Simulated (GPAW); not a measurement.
## GaAs in GPAW: convergence with convergence criteria

Input of the first run (convergence criteria density=0.001 energy=0.01 eigenstates=0.0001); the others differ in this setting and in those tied to it:

The input run.py:

```python
from ase.dft.bandgap import bandgap
from ase.io import read, write
from ase.units import GPa
from gpaw import GPAW, PW

atoms = read('GaAs.xyz')

calc = GPAW(mode=PW(600),
            xc='LDA',
            kpts={'size': (8, 4, 7), 'gamma': True},
            occupations={'name': 'fermi-dirac', 'width': 0.05},
            nbands=11,
            convergence={'density': 0.001, 'energy': 0.01, 'eigenstates': 0.0001},
            maxiter=100,
            txt='gpaw.txt')
atoms.calc = calc
energy = atoms.get_potential_energy()
forces = atoms.get_forces()
stress = atoms.get_stress()
calc.write('gs.gpw')
write('result.traj', atoms)
print(f'Energy: {energy:.6f} eV')
print('Forces (eV/A):')
print(forces.round(4))
print('Stress (GPa):', (stress / GPa).round(3))
print('Fermi level:', round(calc.get_fermi_level(), 4), 'eV')
print(f'Gap: {bandgap(calc)[0]:.4f} eV, direct: {bandgap(calc, direct=True)[0]:.4f} eV')
```

File GaAs.xyz:

```xyz
2
Lattice="2.6750630000 0.0000000000 0.0000000000 0.0000000000 5.2694780000 0.0000000000 0.0000000000 0.0000000000 2.8221000000" Properties=species:S:1:pos:R:3 pbc="T T T"
As     0.0000000000      0.0000000000      0.0017299473
Ga     0.0000000000      2.6347390000      1.8326350527
```

Potentials or basis: the program's PAW data sets (release 1.2.1) made for this functional, pw.

Launch:

```sh
$ OMP_NUM_THREADS=1 python run.py
```

Measurements of this composition are mostly on another form, of space group No. 216.

Hardware: 1 thread of Arm Neoverse V1 (shared host).

```
                        convergence criteria  energy less the tightest run, at zero smearing (meV/atom)  SCF cycles  CPU time (s)  peak memory (GiB)
density=0.001 energy=0.01 eigenstates=0.0001                                                       0.00           7           9.2               0.16
                                     default                                                       0.00           9            12               0.16
                  density=1e-05 energy=1e-05                                                       0.00          10            13               0.16
                 density=1e-05 forces=0.0001                                                       0.00          11            13               0.15
density=1e-06 energy=1e-06 eigenstates=1e-10                                                       0.00          11            14               0.16
```

Against the tightest run, the energy stays within 1 meV/atom from density=0.001 energy=0.01 eigenstates=0.0001 on. The tightest run that finished is the yardstick and may itself not be fully converged.
